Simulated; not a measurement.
Space group P6_3/mmc (No. 194). a = 4.899 Å, b = 4.899 Å, c = 6.160 Å, α = 90.00°, β = 90.00°, γ = 120.00°
```csv
atom,site,symmetry,x,y,z
Sc,2a,-3m.,0.0000,0.0000,0.0000
Sc,2d,-6m2,0.3333,0.6667,0.7500
Al,2c,-6m2,0.3333,0.6667,0.2500
```

Equation of state of this Sc$_{2}$Al structure (not necessarily the ground state), with shape and atoms relaxed at each volume where symmetry leaves them free. It has no gap at any of these volumes. Method: DFT PBE, scalar-relativistic, plane waves, PAW.

Cutoff 420 eV; k points 12×12×6 on the computed 6-atom cell (Γ-centred); Gaussian smearing, width 0.10 eV; no spin polarisation.

| V (Å³/atom) | E − E(largest V) (meV/atom) | P (GPa) |
| --- | --- | --- |
| 18.775 | 41.34 | 11.29 |
| 19.415 | 3.30 | 7.85 |
| 20.055 | -21.95 | 4.86 |
| 20.695 | -36.00 | 2.26 |
| 21.335 | -40.33 | 0.00 |
| 21.975 | -36.22 | -1.95 |
| 22.615 | -24.84 | -3.65 |
| 23.469 | 0.00 | -5.57 |

Q: Fit a third-order Birch–Murnaghan equation to E(V).

A: V0 = 21.33 Å³/atom, B0 = 70 GPa, B0' = 3.7.

Run times: 8 of the runs behind this (inputs of 6 atoms) took 40 s to 1.7 min of wall time each (median 74 s), on one thread of Intel Xeon 6975P-C (Granite Rapids) or Intel Xeon Platinum 8259CL (Skylake/Cascade Lake). The hosts were shared with other jobs. The program was a development build.
